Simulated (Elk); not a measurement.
**InP: equation of state with LDA**

**What was measured.**

From a printed reference work, data compilation, for a bulk crystal of InP: bulk modulus 71 GPa.

Crystal: InP.

```xyz
2
Lattice="0.0000 2.9305 2.9305 2.9305 0.0000 2.9305 2.9305 2.9305 0.0000" Properties=species:S:1:pos:R:3 pbc="T T T"
In    0.0000    0.0000    0.0000
P     4.3957    4.3957    4.3957
```

```json
{
 "Program": "Elk 11.2.3 (patched build)",
 "Task": "equation of state",
 "Functional": "LDA",
 "Potentials or basis": "APW+lo converged",
 "rgkmax": "10",
 "k mesh": "8 × 8 × 8",
 "Occupations": "fermi-dirac, width 0.05 eV",
 "Spin": "no spin polarisation",
 "Local orbitals added to the species files": "[\"P d\"]",
 "Muffin-tin radii": "In 2.43, P 2.06 bohr",
 "gmaxvr": "20",
 "lmaxapw": "10",
 "lmaxo": "8",
 "nrmtscf": "1.5",
 "nxlo": "2",
 "lorbcnd": "yes",
 "nempty": "8",
 "epspot": "1e-06",
 "epsengy": "1e-05",
 "maxscl": "120",
 "tforce": "yes"
}
```

| Property | Result |
| --- | --- |
| Equilibrium volume | 24.73 Å³/atom |
| Bulk modulus | 71 GPa |
| Pressure derivative of the bulk modulus | 4.7 |

Energy against volume, from the lowest point:
| volume (Å³/atom) | energy (meV/atom) |
| --- | --- |
| 23.657 | 11.33 |
| 24.160 | 3.08 |
| 24.663 | 0.00 |
| 25.167 | 1.57 |
| 25.670 | 7.27 |
| 26.173 | 16.65 |
| 26.677 | 29.27 |

All runs of the series together: 10 min on 4 threads of Arm Neoverse V1, on a shared host.

Against the measured bulk modulus of InP, 71 GPa (a printed reference work, data compilation), the calculated 71 GPa is off by +0.3 %. The fit is for a static lattice scaled at fixed shape and fixed fractional positions.

LDA usually gives volumes a few per cent too small.
